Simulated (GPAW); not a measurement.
Crystal: Cu.

```xyz
1
Lattice="0.0000 1.8075 1.8075 1.8075 0.0000 1.8075 1.8075 1.8075 0.0000" Properties=species:S:1:pos:R:3 pbc="T T T"
Cu    0.0000    0.0000    0.0000
```

* Program: GPAW 26.7.0
* Task: relaxation of cell and atoms
* Functional: PBEsol
* Dispersion: D3(BJ)
* Potentials or basis: PAW data sets generated in the run's folder for this functional
* Cutoff: 600 eV
* Basis: pw
* k mesh: 13 × 13 × 13
* Occupations: fermi-dirac, width 0.05 eV
* Spin: no spin polarisation

At the start: pressure -11.9 GPa; volume 11.81 Å³/atom.

How do energy, volume and symmetry change on relaxing?

Over 4 steps the energy falls by 33.7 meV/atom and the volume is 10.94 Å³/atom (-7.3 %); space group Fm-3m (No. 225, to 0.05 Å).

Step by step:
| step | energy change (eV) | largest force (eV/Å) | pressure (GPa) | volume (Å³) |
| --- | --- | --- | --- | --- |
| 1 | 0.0000 | 0.0000 | -11.90 | 11.81 |
| 2 | -0.0250 | 0.0000 | -6.65 | 11.37 |
| 3 | -0.0334 | 0.0000 | 0.95 | 10.89 |
| 4 | -0.0337 | 0.0000 | -0.06 | 10.94 |

Final structure:
```
Cu
1.0
     0.00000    1.76222    1.76222
     1.76222    0.00000    1.76222
     1.76222    1.76222    0.00000
Cu
1
Direct
  0.00000 0.00000 0.00000
```

Caveat: with this Cu data set, volumes or pressures lay over 1.5 % or 2 GPa off other programs in two to four cells of ten; the real-space grid changes only in steps as the cell moves; pairwise dispersion overbinds metals, which lowers pressure and volume.

Cost: the PBEsol+D3(BJ) cell relaxation behind this took 41 s on one thread of Arm Neoverse V1. The host was shared with other jobs.
